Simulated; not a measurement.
# Charge transition levels of the Mn on the Si site in Si, term by term

Method: DFT PBE, scalar-relativistic, plane waves, PAW. (420 eV cutoff, 2×2×2 k-mesh, shifted by half a step, Gaussian smearing of 0.02 eV, collinear spin)

Host crystal, relaxed:

```
Si
1.0
     3.85128    0.00000    0.00000
    -1.92564    3.33531    0.00000
     0.00000    0.00000    6.36502
Si
4
Cartesian
  0.0000 2.2235 0.4006
  1.9256 1.1118 3.5831
  0.0000 2.2235 2.7820
  1.9256 1.1118 5.9645
```

The Mn on the Si site was set at (0.333, 0.667, 0.063) of the host cell, in a supercell of 48 sites (981 Å³), relaxed at fixed cell in each charge q. The host's Kohn–Sham gap is 0.45 eV and its static dielectric constant 13.0 (mean). For each charge: the supercell's free energy over the neutral one with q electrons exchanged at the valence band top, F(q) − F(0) + qE_v; the image-charge term; and the term that aligns the potential far from the defect with the host's.

```
 q F(q) − F(0) + qE_v (eV) image charge (eV) alignment (eV)
+1                    0.047              0.159          -0.006
 0                    0.000              0.000           0.000
-1                    0.171              0.159          -0.073
```

Question: Add the terms and find the levels between neighbouring charges, ε(q/q′) = [A(q′) − A(q)]/(q − q′), with and without the two corrections.

Answer: A(q): 0.199 eV for +1, 0.000 eV for 0, 0.257 eV for -1.
```json
{"level": "(+1/0)", "corrected (eV over E_v)": "-0.20", "uncorrected (eV)": "-0.05"}
{"level": "(0/-1)", "corrected (eV over E_v)": "0.26", "uncorrected (eV)": "0.17"}
```

As a check, a point charge in a simple cubic cell of this volume has q²αe²/(2εL) = 0.158 q² eV (e² = 14.40 eV Å, α = 2.837, L = 9.94 Å); the shape of the real cell and the anisotropy of ε can change it somewhat. The term grows as q², so it pushes donor levels down and acceptor levels up.

Question: Which of these charges is lowest with the Fermi level at the valence band top, at mid-gap and at the conduction band bottom?

Answer: The line A(q) + qE_F that lies lowest gives the charge: 0 at E_F = 0.00 eV, 0 at E_F = 0.23 eV, -1 at E_F = 0.45 eV. (+1/0) falls outside this Kohn–Sham gap, so the change of charge isn't reached within it; the real gap is usually wider and may hold a localised level, while a level that comes from a carrier in the host's bands only marks the band edge and moves with it. In charge -1 the cell has partly filled levels, from a carrier spread over the host's bands, a defect level that the small cell broadens into a band, or a degenerate defect level that the symmetric start can't split, so the levels beside it are doubtful. In charge +1 the extra carrier may sit in the host's bands, sampled away from their edge; a term of -0.18 eV would put the level beside it at that edge (it also undoes corrections that don't apply to a spread carrier) and isn't included above. Charges beyond those computed could lie lower near the band edges.

Question: The neutral defect forms at 2.19 eV with atoms taken from and returned to the elements. What are the formation energies at those three Fermi levels, and what share of sites would hold the defect at 1200 K with E_F at mid-gap, if the host still stood at that temperature?

Answer: E_f = E_f(0) + A(q) + qE_F = 2.19, 2.19, 2.00 eV. In the dilute limit the share is exp(−E_f/k_BT) = exp(−2.191/0.1034) = 6.3×10⁻¹⁰, leaving out degeneracy and vibrational entropy. Both elements stand at their elemental potentials, a limit that the host or competing compounds often put out of reach. The small cell and the narrow Kohn–Sham gap leave errors of tenths of an eV or more, which change the share by orders of magnitude.

Cost: 6 of the runs behind this (inputs of 2 to 48 atoms) took 1.4 s to 3.3 min of wall time each (median 1.7 min), on 1 to 10 threads of various Arm Neoverse and Intel Xeon processors (where recorded). Among them: PBE single point, 7.5 s on 4 threads; PBE relaxation (3 runs), 1.8 to 3.3 min each on 4 threads. Launch command of the longest: `dft run input.yaml --threads 4 --pin off --max-ram 6144MiB --backend cpu --events-out ev --progress --plain --runs-dir out`. This isn't a like-for-like benchmark. Some machines were shared, so the times are rough. The program was a development build.
